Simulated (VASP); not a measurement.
LaGe3Rh:

```
CELL_PARAMETERS angstrom
-2.21609 2.21609 5.05065
2.21609 -2.21609 5.05065
2.21609 2.21609 -5.05065
ATOMIC_POSITIONS crystal
La 0.57868 0.57868 0.00000
Rh 0.23888 0.23888 0.00000
Ge 0.00038 0.00038 0.00000
Ge 0.84193 0.34193 0.50000
Ge 0.34193 0.84193 0.50000
```

The cell is a database's computed one.

* Program: VASP 6.6.1
* Task: relaxation of cell and atoms
* Functional: PBE
* Potentials or basis: VASP PAW PBE potentials, release 64 (La, Rh_pv, Ge_d)
* Cutoff: 600 eV
* k mesh: 7 × 7 × 7
* Occupations: fermi-dirac, width 0.05 eV
* Spin: no spin polarisation

At the start: pressure 2.0 GPa; volume 19.84 Å³/atom.

Q: How do energy, volume and symmetry change on relaxing?

A: Over 11 steps the energy falls by 2.4 meV/atom and the volume is 20.23 Å³/atom (+1.9 %); space group I4mm (No. 107, to 0.05 Å).

Step by step:
| step | energy change (eV) | largest force (eV/Å) | pressure (GPa) | volume (Å³) |
| --- | --- | --- | --- | --- |
| 1 | 0.0000 | 0.1046 | 2.04 | 99.22 |
| 2 | -0.0017 | 0.0791 | -1.74 | 102.90 |
| 3 | -0.0119 | 0.0155 | -0.02 | 101.09 |
| 4 | -0.0119 | 0.0139 | 0.03 | 101.05 |
| 5 | -0.0120 | 0.0102 | 0.04 | 101.05 |
| 6 | -0.0120 | 0.0143 | 0.02 | 101.06 |
| 7 | -0.0120 | 0.0125 | 0.04 | 101.06 |
| 8 | -0.0120 | 0.0105 | 0.05 | 101.06 |
| 9 | -0.0120 | 0.0121 | 0.05 | 101.06 |
| 10 | -0.0120 | 0.0119 | 0.04 | 101.06 |
| 11 | -0.0120 | 0.0065 | -0.01 | 101.13 |

Final structure:
```yaml
crystal:
  lattice:
    - [-2.23181, 2.23181, 5.07559]
    - [2.23181, -2.23181, 5.07559]
    - [2.23181, 2.23181, -5.07559]
  atoms:
    - { symbol: La, position: [0.57889, 0.57889, 0.00000] }
    - { symbol: Rh, position: [0.23864, 0.23864, 0.00000] }
    - { symbol: Ge, position: [0.00034, 0.00034, 0.00000] }
    - { symbol: Ge, position: [0.84196, 0.34196, 0.50000] }
    - { symbol: Ge, position: [0.34196, 0.84196, 0.50000] }
```

Time and hardware: the PBE cell relaxation behind this (5 atoms in its input) needed 15 min of wall time on one MPI rank of Intel Xeon 6975P-C (Granite Rapids). The command was `mpirun -np 1 vasp_std > vasp.out`. The host was shared with other jobs, which can slow a run.
